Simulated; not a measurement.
Runs of the program on I. It takes space group Cmce (No. 64, orthorhombic). Conventional cell: a = 7.270 Å, b = 4.790 Å, c = 9.793 Å, α = 90.00°, β = 90.00°, γ = 90.00°. Around I (site symmetry m) lie 1 I at 2.68 Å.

```csv
task,level,cell,k mesh,points for each segment of the path,gap on the mesh (eV),pressure (GPa),relaxed volume (Å³/atom),largest force (eV/Å)
relaxation of cell and atoms,RPBE+D3(BJ),relaxed,7 × 7 × 3,-,-,0.0,26.72,-
band structure,B3LYP,as given,4 × 4 × 2,4,(b),2.9,-,0.56
band structure,PBEsol0,as given,4 × 4 × 2,4,2.79,-0.3,-,(a)
band structure,HSE06,as given,4 × 4 × 2,4,2.14,1.0,-,0.30
band structure,PBE0,as given,4 × 4 × 2,4,2.84,0.9,-,0.25
relaxation of cell and atoms,BLYP+D4,relaxed,7 × 7 × 3,-,0.87,0.0,40.38,-
relaxation of cell and atoms,revPBE+D4,relaxed,7 × 7 × 3,-,0.90,0.0,38.61,-
relaxation of cell and atoms,revPBE+D3(BJ),relaxed,7 × 7 × 3,-,0.90,0.0,38.44,-
relaxation of cell and atoms,RPBE+D4,relaxed,7 × 7 × 3,-,0.85,0.0,37.53,0.01
relaxation of cell and atoms,BLYP+D3(BJ),relaxed,7 × 7 × 3,-,0.83,0.0,39.34,-
```

Alike in all rows: potentials or basis built-in PAW; no spin polarisation; cutoff (eV) 420; smearing fermi-dirac 0.05 eV.

Fill in the values left out.

(a) 0.20; (b) 2.50.

Caveats: the PAW data sets come from PBE, with cores solved anew for the run's functional, which leaves a small shift of forces and pressure; spin-orbit coupling is left out, which moves the levels of the heavy elements (some runs); the plane-wave basis is chosen anew once the cell has moved, so the energies of steps on either side of that aren't comparable (some runs); odd divisions of the mesh miss points on the zone boundary, where band edges often lie, so the gap on the mesh can be too wide (some runs); the thresholds are loose for stress (some runs); the volume moved by over 15 % (some runs); the volume moved by -37 % from the deposited cell, more than functionals usually miss (some runs).

A k mesh can miss the band edges, and the runs leave out spin-orbit coupling on I.

Runs at the PBE level aren't shown here.

Run times: 10 timed runs behind this (inputs of 4 atoms) took 17 s to 8.1 min of wall time each (median 31 s), on 2 threads of Intel Xeon 6975P-C (Granite Rapids) or Intel Xeon Platinum 8488C (Sapphire Rapids). Of these: revPBE+D4 cell relaxation, 17 s; RPBE+D4 cell relaxation, 23 s; BLYP+D3(BJ) cell relaxation, 25 s; RPBE+D3(BJ) cell relaxation, 37 s; HSE06 band structure, 7.5 min; PBEsol0 band structure, 8.1 min. Launch command: `dft run input.yaml --threads 2 --pin off --max-ram 5632MiB --backend cpu --events-out ev --progress --plain --runs-dir out`. This isn't a like-for-like benchmark. The hosts were shared, and the program was a development build.
